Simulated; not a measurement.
# ZrPbO$_{3}$: do energies and stresses tell the same story?

Computed with DFT r2SCAN, scalar-relativistic, plane waves, PAW.

Cutoff 500 eV; k points 6×6×6 on the computed 5-atom cell (Γ-centred); Gaussian smearing, width 0.02 eV; no spin polarisation.

Relaxed cell: Amm2, a = 4.135 Å, b = 5.894 Å, c = 6.022 Å, α = 90.00°, β = 90.00°, γ = 90.00°, 5 atoms in the primitive cell. Whether it is the stable form of this composition wasn't checked.

Energies at zero smearing and pressures from the stress tensor, at volumes with shape and atoms relaxed:
| V (Å³/atom) | E − E(first) (meV/atom) | P (GPa) |
| --- | --- | --- |
| 13.796 | 0.00 | 9.59 |
| 14.236 | -19.00 | 4.38 |
| 14.677 | -24.84 | 0.00 |
| 15.117 | -19.76 | -3.57 |
| 15.557 | -5.97 | -6.34 |

Question: Check P = −dE/dV between neighbouring volumes, and get the bulk modulus from the pressures alone.

Answer: With 1 eV/Å³ = 160.2 GPa:
```json
{"middle V (Å³/atom)": "14.016", "−ΔE/ΔV (GPa)": "6.913", "mean P (GPa)": "6.985"}
{"middle V (Å³/atom)": "14.456", "−ΔE/ΔV (GPa)": "2.124", "mean P (GPa)": "2.187"}
{"middle V (Å³/atom)": "14.897", "−ΔE/ΔV (GPa)": "-1.846", "mean P (GPa)": "-1.789"}
{"middle V (Å³/atom)": "15.337", "−ΔE/ΔV (GPa)": "-5.020", "mean P (GPa)": "-4.956"}
```

The two differ by 0.07 GPa at most. The mean of two end pressures misses the average over a step by about ΔV² P″/12, up to 0.07 GPa here; with that taken off 0.01 GPa remains. Around V = 14.677 Å³/atom, the two neighbours give B = −V ΔP/ΔV = 14.677 × 7.95 / 0.881 = 132.5 GPa, against B0 = 130.6 GPa from the Birch–Murnaghan fit of the energies.

Spin–orbit coupling is left out, which can shift energies with elements as heavy as these.

Cost: 6 runs of about 15 core-minutes in all, on Arm Neoverse V1 (shared hosts).